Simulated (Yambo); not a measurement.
## SnS in Yambo: convergence with bands in self energy

The system is SnS.

```
CELL_PARAMETERS angstrom
0.00000 2.90000 2.90000
2.90000 0.00000 2.90000
2.90000 2.90000 0.00000
ATOMIC_POSITIONS crystal
Sn 0.50000 0.50000 0.50000
S 0.00000 0.00000 0.00000
```

Measurements of this composition are mostly on another form, of space group No. 62.

* Program: Yambo 5.3.0
* Task: G0W0 quasiparticle levels
* Functional: PBEsol
* Potentials or basis: PseudoDojo 0.4 SR PBEsol stringent
* Cutoff: 1388 eV
* Density cutoff: 5551 eV
* k mesh: 4 × 4 × 4
* Occupations: fixed
* Spin: no spin polarisation
* k mesh of the self-consistent run: 8 × 8 × 8
* Random integration of the Coulomb term: yes
* Direction of the field or of q to 0: x + y + z
* Broadening: 0.1 eV
* States corrected: Γ and the k points of the band edges
* Frequency dependence of W: plasmon pole
* Terminator of the band sum in the self-energy: none
* Quasiparticle equation: linearised (Newton)
* Imaginary frequency of the plasmon-pole fit: 27.2114 eV
* Bands in the response: 214
* Bands in the self-energy: 34
* Cutoff of the response matrix: 18 Ry
* Cutoff of exchange and Vxc: 102 Ry
* Bands corrected (first, last): [12, 15]

These are the settings of the first run; the series varies bands in self energy, with any setting tied to it.

```tsv
bands in self energy	quasiparticle gap at the points computed (eV)
34	1.004
54	0.889
94	0.786
214	0.706
```

Not settled before the last step: the quasiparticle gap at the points computed (to 0.05 eV). The tightest run that finished is the yardstick and may itself not be fully converged.

Caveat, for the tightest run too: the k mesh is coarse (spacing up to 0.47 Å⁻¹), so the values aren't converged; this version prints the column dSc/dw multiplied by 27.2; the quasiparticle gap listed is the Kohn-Sham gap on the denser mesh of the self-consistent run plus the correction found on the GW mesh, so it differs from the gap in the log; spin-orbit coupling is left out, which moves the levels of the heavy elements.

Time and hardware: 4 timed runs behind this (inputs of 2 atoms) took 1.8 to 22 min of wall time each, on one thread of Arm Neoverse V2. The hosts were shared with other jobs, which can slow a run. The ground-state runs before Yambo's aren't counted.
